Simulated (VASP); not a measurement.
Input of a VASP 6.6.1 run:

The input INCAR:

```
SYSTEM = NbB2
ALGO = Fast
EDIFF = 1E-7
ENCUT = 520
GGA = PS
ISIF = 2
ISMEAR = 0
LASPH = .True.
LCHARG = .False.
LREAL = .False.
LWAVE = .False.
NBANDS = 16
NELM = 60
PREC = Accurate
SIGMA = 0.1
```

KPOINTS

```
k-points
0
Gamma
  12 12 10
  0 0 0
```

File POSCAR:

```
NbB2
1.0
    3.0860000000      0.0000000000      0.0000000000
   -1.5430000000      2.6725544000      0.0000000000
    0.0000000000      0.0000000000      3.3060000000
Nb B
1 2
Direct
    0.0000000000      0.0000000000      0.0000000000
    0.3333333300      0.6666666700      0.5000000000
    0.6666666700      0.3333333300      0.5000000000
```

Potentials or basis: VASP PAW PBE potentials, release 64 (Nb_sv, B).

Command:

```sh
$ cat potpaw_PBE.64/Nb_sv/POTCAR potpaw_PBE.64/B/POTCAR > POTCAR
$ mpirun -np 1 vasp_std > vasp.out
```

Predict the pressure.

0.3 GPa.

What does it give for the band gap on the k mesh?

None (metal or under the smearing width).

Stress tensor (GPa, compression positive):
```
 1.04  0.00  0.00
 0.00  1.04  0.00
 0.00  0.00 -1.30
```

Caveat: the PAW data sets were made with another functional, which shifts forces and pressure a little.

Time and hardware: the PBEsol single point behind this (3 atoms in its input) took 65 s of wall time on one MPI rank of Intel Xeon Platinum 8488C (Sapphire Rapids). The host was shared with other jobs, which can slow a run.
